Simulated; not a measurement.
InP: consecutive steps of a trajectory

All numbers below come from DFT PBE, scalar-relativistic, plane waves, PAW. Cutoff 420 eV, shifted (0.5, 0.5, 0.5 steps) 2×2×2 k-points, Fermi–Dirac smearing of 0.1 eV. The mesh is coarse. No spin polarisation.

16 atoms, starting at 1.04 times the perfect crystal's volume (space group P6_3mc, the cell as given, not relaxed at this level); Langevin thermostat at 1200 K (friction 0.05 fs⁻¹), fixed cell; 33 steps of 3 fs. The run is short and not equilibrated.

Positions in Å, velocities in 0.01 Å/fs, forces in eV/Å; dE is the potential energy from the first frame shown.

```xyz
16
Lattice="2.1115 -3.6572 -6.9300 2.1115 -3.6572 6.9300 -8.4459 0.0000 0.0000" Properties=species:S:1:pos:R:3:v100:R:3:forces:R:3 pbc="T T T" time_fs=33.00 dE_eV=0.0000 T_K=835
In    0.1652   -2.4596    3.5302    0.1901   -0.0605   -0.1117   -0.6760   -1.0523   -0.2824
In   -0.0102   -2.6637   -3.3953   -0.1253   -0.4756   -0.0235   -0.4559    0.2221   -0.4126
In   -4.3801   -2.5608    3.4420    0.2232   -0.4806    0.1568    1.3127   -0.6579    0.8352
In   -4.2362   -2.3074   -3.4828    0.0209    0.1375   -0.5069    0.1663   -0.9299   -0.4098
In   -2.1633   -1.1950    0.0516   -0.3074    0.0771    0.2090    0.4073   -1.7173    0.9894
In   -0.0711   -4.8533    0.0960   -0.2277    0.2551    0.2302   -0.1225   -0.0210   -2.8514
In   -6.2706   -1.2515   -0.0080    0.2561   -0.0730   -0.1799    0.3163    0.0341   -0.0844
In   -4.2890   -4.8361   -0.0189   -0.1929   -0.4519    0.0173   -0.8589   -1.0838    0.6278
P     2.1274   -6.3522   -0.9225   -0.0251   -0.2659   -0.0570   -0.5664    2.6285    0.4364
P     0.0600   -2.2527   -0.8870   -0.5366    0.0405    0.0406   -0.7088   -1.4330    0.3177
P    -2.3670   -6.1403   -0.8059    0.0189   -0.5970    0.0382    1.8355   -0.1527   -0.5999
P    -4.1455   -2.5768   -0.9307   -0.1540   -0.8663    0.1360   -0.3732    1.3746    0.0954
P     0.0884   -5.1282   -4.1761    0.8149   -0.7859    0.5488   -1.0107    0.4986   -0.7570
P    -0.0444   -4.9066    2.4391    0.2452    0.0124    0.1086    0.7621   -0.2564    2.6549
P    -4.2041   -5.0841   -4.3742   -0.2924    0.2029   -0.3792    0.0187    1.9638   -0.4235
P    -4.3189   -5.0546    2.5871   -1.1477   -0.5216   -0.2023   -0.0465    0.5827   -0.1358
16
Lattice="2.1115 -3.6572 -6.9300 2.1115 -3.6572 6.9300 -8.4459 0.0000 0.0000" Properties=species:S:1:pos:R:3:v100:R:3:forces:R:3 pbc="T T T" time_fs=36.00 dE_eV=0.0532 T_K=894
In    0.1695   -2.4588    3.5282    0.0980    0.1132   -0.0225   -0.4424   -1.1066   -0.2195
In   -0.0157   -2.6805   -3.3933   -0.2417   -0.6449    0.1555   -0.5038    0.1714   -0.3459
In   -4.3736   -2.5778    3.4479    0.2098   -0.6483    0.2383    1.1259   -0.5296    0.7436
In   -4.2389   -2.3055   -3.4950   -0.2013   -0.0074   -0.3068    0.1075   -0.9015   -0.4122
In   -2.1696   -1.1949    0.0556   -0.1154   -0.0738    0.0549    0.3434   -1.7806    1.0047
In   -0.0770   -4.8464    0.1057   -0.1682    0.2045    0.4150   -0.1288   -0.0300   -3.0724
In   -6.2650   -1.2547   -0.0142    0.1169   -0.1382   -0.2357    0.2401   -0.0805   -0.1040
In   -4.2940   -4.8486   -0.0188   -0.1381   -0.3838   -0.0056   -0.8351   -1.1757    0.6019
P     2.1243   -6.3566   -0.9234   -0.1777   -0.0261    0.0005   -0.5849    2.6347    0.4206
P     0.0426   -2.2518   -0.8840   -0.6148    0.0158    0.1618   -0.5730   -1.4228    0.3029
P    -2.3628   -6.1546   -0.8033    0.2627   -0.3520    0.1410    1.7754   -0.0396   -0.5904
P    -4.1536   -2.6007   -0.9350   -0.3853   -0.7229   -0.4309   -0.3052    1.5390    0.0467
P     0.1109   -5.1530   -4.1589    0.6671   -0.8563    0.5917   -1.2963    0.6342   -0.8888
P    -0.0329   -4.9033    2.4333    0.5156    0.2032   -0.4833    0.6956   -0.3187    2.8775
P    -4.2032   -5.0722   -4.3828    0.3563    0.5879   -0.1882    0.1845    1.8256   -0.2881
P    -4.3514   -5.0647    2.5790   -1.0071   -0.1559   -0.3376    0.1970    0.5807   -0.0766
16
Lattice="2.1115 -3.6572 -6.9300 2.1115 -3.6572 6.9300 -8.4459 0.0000 0.0000" Properties=species:S:1:pos:R:3:v100:R:3:forces:R:3 pbc="T T T" time_fs=39.00 dE_eV=0.0828 T_K=842
In    0.1748   -2.4550    3.5283    0.2576    0.1411    0.0333   -0.2163   -1.1260   -0.1936
In   -0.0253   -2.6977   -3.3877   -0.4035   -0.5005    0.2225   -0.4991    0.1903   -0.3150
In   -4.3661   -2.5929    3.4535    0.2878   -0.3583    0.1342    0.9843   -0.4217    0.6622
In   -4.2452   -2.3066   -3.5050   -0.2232   -0.0673   -0.3615    0.1449   -0.8444   -0.4522
In   -2.1713   -1.1999    0.0542    0.0058   -0.2571   -0.1505    0.2249   -1.7334    1.0189
In   -0.0797   -4.8400    0.1152   -0.0139    0.2226    0.2113   -0.1482   -0.0501   -3.3339
In   -6.2643   -1.2552   -0.0250   -0.0723    0.1025   -0.4810    0.2042   -0.2010   -0.0580
In   -4.2988   -4.8593   -0.0137   -0.1859   -0.3302    0.3382   -0.7668   -1.2854    0.4930
P     2.1131   -6.3556   -0.9233   -0.5711    0.0895    0.0075   -0.5695    2.5709    0.4408
P     0.0218   -2.2492   -0.8764   -0.7693    0.1618    0.3432   -0.4122   -1.4455    0.2340
P    -2.3514   -6.1696   -0.8031    0.4866   -0.6426   -0.1260    1.6282    0.1493   -0.5589
P    -4.1672   -2.6209   -0.9389   -0.5157   -0.6144    0.1725   -0.2285    1.6577    0.0066
P     0.1271   -5.1692   -4.1421    0.4070   -0.2254    0.5209   -1.5051    0.7072   -1.0150
P    -0.0133   -4.8947    2.4237    0.7881    0.3674   -0.1455    0.5581   -0.4033    3.2056
P    -4.1961   -5.0581   -4.3899    0.1216    0.3433   -0.2825    0.2532    1.6969   -0.1915
P    -4.3779   -5.0700    2.5667   -0.7556   -0.1960   -0.4766    0.3480    0.5385    0.0569
16
Lattice="2.1115 -3.6572 -6.9300 2.1115 -3.6572 6.9300 -8.4459 0.0000 0.0000" Properties=species:S:1:pos:R:3:v100:R:3:forces:R:3 pbc="T T T" time_fs=42.00 dE_eV=0.0200 T_K=810
In    0.1816   -2.4551    3.5260    0.1996   -0.1439   -0.1891   -0.1772   -1.0731   -0.1942
In   -0.0382   -2.7087   -3.3823   -0.4559   -0.2331    0.1340   -0.4917    0.1995   -0.2709
In   -4.3514   -2.6005    3.4591    0.6900   -0.1491    0.2335    0.7922   -0.3612    0.5344
In   -4.2490   -2.3083   -3.5161   -0.0255   -0.0440   -0.3745    0.1559   -0.8503   -0.3667
In   -2.1696   -1.2032    0.0528    0.1015    0.0387    0.0618    0.0785   -1.5960    0.9857
In   -0.0839   -4.8313    0.1189   -0.2622    0.3535    0.0408   -0.1611   -0.0968   -3.3094
In   -6.2655   -1.2529   -0.0390   -0.0120    0.0521   -0.4510    0.1996   -0.3831    0.0663
In   -4.3009   -4.8688   -0.0064    0.0520   -0.3022    0.1522   -0.7076   -1.4388    0.4230
P     2.0960   -6.3467   -0.9285   -0.5649    0.4999   -0.3538   -0.5369    2.4120    0.5418
P     0.0042   -2.2488   -0.8669   -0.3972   -0.1385    0.2859   -0.2949   -1.4661    0.1549
P    -2.3447   -6.1948   -0.8107   -0.0436   -1.0208   -0.3834    1.4699    0.4539   -0.4905
P    -4.1846   -2.6395   -0.9292   -0.6377   -0.6187    0.4644   -0.1258    1.8036   -0.1466
P     0.1270   -5.1754   -4.1346   -0.4113   -0.1841   -0.0237   -1.4792    0.7009   -1.0578
P     0.0019   -4.8882    2.4288    0.2216    0.0610    0.4836    0.4611   -0.4573    3.1653
P    -4.1933   -5.0479   -4.3951    0.0731    0.3312   -0.0650    0.3669    1.5886   -0.1480
P    -4.3974   -5.0811    2.5651   -0.5373   -0.5416    0.3732    0.4503    0.5641    0.1129
16
Lattice="2.1115 -3.6572 -6.9300 2.1115 -3.6572 6.9300 -8.4459 0.0000 0.0000" Properties=species:S:1:pos:R:3:v100:R:3:forces:R:3 pbc="T T T" time_fs=45.00 dE_eV=-0.1447 T_K=827
In    0.1870   -2.4616    3.5194    0.1596   -0.2872   -0.2521   -0.2909   -0.9353   -0.2046
In   -0.0489   -2.7129   -3.3748   -0.2588   -0.0470    0.3667   -0.5159    0.1399   -0.2870
In   -4.3349   -2.6020    3.4641    0.4031    0.0480    0.0957    0.5514   -0.3470    0.3594
In   -4.2494   -2.3135   -3.5245   -0.0050   -0.3092   -0.1822    0.1027   -0.8591   -0.2309
In   -2.1686   -1.2040    0.0531   -0.0372   -0.0917   -0.0440   -0.0391   -1.3975    0.8883
In   -0.0898   -4.8215    0.1145   -0.1350    0.2988   -0.3326   -0.1514   -0.1525   -2.9926
In   -6.2664   -1.2533   -0.0476   -0.0449   -0.0854   -0.1242    0.1992   -0.5579    0.1835
In   -4.3010   -4.8789   -0.0049   -0.0591   -0.3772   -0.0535   -0.6353   -1.6126    0.4586
P     2.0808   -6.3272   -0.9359   -0.4492    0.7864   -0.1329   -0.5124    2.1394    0.6696
P    -0.0061   -2.2503   -0.8660   -0.2882    0.0369   -0.2278   -0.2540   -1.4409    0.1893
P    -2.3379   -6.2251   -0.8295    0.4843   -0.9841   -0.8587    1.3028    0.7840   -0.3492
P    -4.2018   -2.6560   -0.9114   -0.5038   -0.4790    0.7166   -0.0111    1.9614   -0.3384
P     0.1085   -5.1789   -4.1386   -0.8143   -0.0491   -0.2405   -1.2299    0.6847   -1.0163
P     0.0084   -4.8814    2.4472    0.2089    0.3920    0.7280    0.4036   -0.5102    2.7570
P    -4.1966   -5.0317   -4.3963   -0.2882    0.7408   -0.0103    0.5009    1.4575   -0.1164
P    -4.4151   -5.0955    2.5750   -0.6356   -0.4170    0.2809    0.5794    0.6461    0.0298
16
Lattice="2.1115 -3.6572 -6.9300 2.1115 -3.6572 6.9300 -8.4459 0.0000 0.0000" Properties=species:S:1:pos:R:3:v100:R:3:forces:R:3 pbc="T T T" time_fs=48.00 dE_eV=-0.3293 T_K=901
In    0.1923   -2.4681    3.5148    0.1900   -0.1463   -0.0542   -0.4656   -0.7733   -0.2046
In   -0.0565   -2.7136   -3.3648   -0.2494   -0.0011    0.3028   -0.5797    0.0712   -0.3816
In   -4.3239   -2.6030    3.4704    0.3265   -0.1121    0.3225    0.3340   -0.3287    0.1303
In   -4.2454   -2.3226   -3.5285    0.2694   -0.2931   -0.0874   -0.0127   -0.8241   -0.1189
In   -2.1690   -1.2093    0.0505    0.0135   -0.2582   -0.1302   -0.1030   -1.1749    0.7940
In   -0.0951   -4.8154    0.1067   -0.2176    0.1069   -0.1843   -0.1187   -0.2036   -2.6344
In   -6.2722   -1.2546   -0.0509   -0.3442   -0.0022   -0.0890    0.2151   -0.7214    0.2600
In   -4.3024   -4.8924   -0.0021   -0.0359   -0.5207    0.2375   -0.5010   -1.6608    0.4658
P     2.0790   -6.3044   -0.9369    0.3307    0.7201    0.0732   -0.5256    1.8331    0.7373
P    -0.0117   -2.2566   -0.8779   -0.0825   -0.4505   -0.5528   -0.2582   -1.3730    0.3714
P    -2.3241   -6.2555   -0.8533    0.4320   -1.0238   -0.7177    1.0942    1.1261   -0.1546
P    -4.2139   -2.6627   -0.8926   -0.3051    0.0365    0.5272    0.0621    1.9547   -0.4569
P     0.0863   -5.1689   -4.1444   -0.6544    0.7092   -0.1429   -0.9406    0.5690   -0.9662
P     0.0099   -4.8751    2.4680   -0.1135    0.0280    0.6356    0.3678   -0.5389    2.2964
P    -4.2066   -5.0058   -4.3975   -0.3691    0.9784   -0.0712    0.6542    1.2741   -0.0588
P    -4.4351   -5.1124    2.5876   -0.6936   -0.7052    0.5591    0.7778    0.7706   -0.0790
16
Lattice="2.1115 -3.6572 -6.9300 2.1115 -3.6572 6.9300 -8.4459 0.0000 0.0000" Properties=species:S:1:pos:R:3:v100:R:3:forces:R:3 pbc="T T T" time_fs=51.00 dE_eV=-0.5105 T_K=952
In    0.1917   -2.4733    3.5146   -0.2338   -0.1974    0.0412   -0.5483   -0.5687   -0.2177
In   -0.0648   -2.7127   -3.3610   -0.3004    0.0610   -0.0495   -0.6777    0.0149   -0.4353
In   -4.3153   -2.6065    3.4777    0.2447   -0.1194    0.1622    0.1596   -0.2906   -0.1031
In   -4.2424   -2.3294   -3.5295   -0.0670   -0.1594    0.0236   -0.1069   -0.8083   -0.0148
In   -2.1681   -1.2150    0.0477    0.0455   -0.1212   -0.0614   -0.1366   -0.9662    0.6923
In   -0.1014   -4.8151    0.0989   -0.1984   -0.0875   -0.3292   -0.0555   -0.2301   -2.2187
In   -6.2844   -1.2552   -0.0560   -0.4640   -0.0413   -0.2512    0.2463   -0.8338    0.3504
In   -4.3036   -4.9051    0.0051   -0.0401   -0.3231    0.2470   -0.3357   -1.5117    0.4491
P     2.0925   -6.2777   -0.9309    0.5657    1.0473    0.3285   -0.6025    1.5131    0.7666
P    -0.0126   -2.2654   -0.8950    0.0198   -0.1326   -0.5814   -0.3292   -1.3079    0.5897
P    -2.3067   -6.2775   -0.8754    0.7188   -0.4342   -0.7482    0.9019    1.4097    0.0549
P    -4.2281   -2.6539   -0.8779   -0.6363    0.5384    0.4566    0.1456    1.7412   -0.4727
P     0.0644   -5.1498   -4.1495   -0.7906    0.5550   -0.1961   -0.6915    0.3823   -0.9340
P     0.0094   -4.8697    2.4982    0.0817    0.3301    1.3529    0.3307   -0.5488    1.7399
P    -4.2140   -4.9812   -4.4011   -0.1247    0.6502   -0.1625    0.7130    1.0678    0.0176
P    -4.4522   -5.1319    2.6095   -0.4326   -0.5853    0.8929    0.9867    0.9371   -0.2641
```

What is the next frame? The thermostat's random kicks make it one of many possible.

```xyz
16
Lattice="2.1115 -3.6572 -6.9300 2.1115 -3.6572 6.9300 -8.4459 0.0000 0.0000" Properties=species:S:1:pos:R:3:v100:R:3:forces:R:3 pbc="T T T" time_fs=54.00 dE_eV=-0.6968 T_K=1039
In    0.1847   -2.4808    3.5165   -0.2283   -0.2991    0.0864   -0.5573   -0.2848   -0.1975
In   -0.0736   -2.7114   -3.3672   -0.2884    0.0229   -0.3691   -0.7477   -0.0077   -0.4010
In   -4.3091   -2.6107    3.4843    0.1671   -0.1628    0.2765    0.0155   -0.2398   -0.3208
In   -4.2452   -2.3321   -3.5296   -0.1184   -0.0199   -0.0319   -0.1273   -0.8151    0.0565
In   -2.1675   -1.2162    0.0466   -0.0043    0.0468   -0.0140   -0.1860   -0.8493    0.5771
In   -0.1033   -4.8143    0.0885    0.0728    0.1413   -0.3565    0.0175   -0.2387   -1.7085
In   -6.2995   -1.2574   -0.0619   -0.5448   -0.1005   -0.1402    0.2607   -0.7598    0.4169
In   -4.3052   -4.9118    0.0147   -0.0635   -0.1203    0.3893   -0.1472   -1.2827    0.4046
P     2.1101   -6.2508   -0.9178    0.5970    0.7306    0.5401   -0.7058    1.2462    0.7195
P    -0.0113   -2.2734   -0.9089    0.0594   -0.4019   -0.3388   -0.4387   -1.2519    0.7135
P    -2.2829   -6.2794   -0.8993    0.8570    0.3115   -0.8346    0.7294    1.4736    0.3518
P    -4.2532   -2.6386   -0.8775   -1.0291    0.4695   -0.4272    0.2930    1.4728   -0.3864
P     0.0379   -5.1336   -4.1579   -0.9668    0.5141   -0.3665   -0.4342    0.2189   -0.8973
P     0.0107   -4.8593    2.5423    0.0002    0.3635    1.5568    0.2582   -0.6301    1.0417
P    -4.2173   -4.9624   -4.4030   -0.1004    0.6002    0.0402    0.6705    0.8913    0.0713
P    -4.4602   -5.1434    2.6314   -0.0951   -0.1789    0.5539    1.0995    1.0571   -0.4415
```

Cost: 1 run of about 6.6 core-minutes (earlier runs that led there not counted), on Intel Xeon 6975P-C (Granite Rapids) (shared hosts).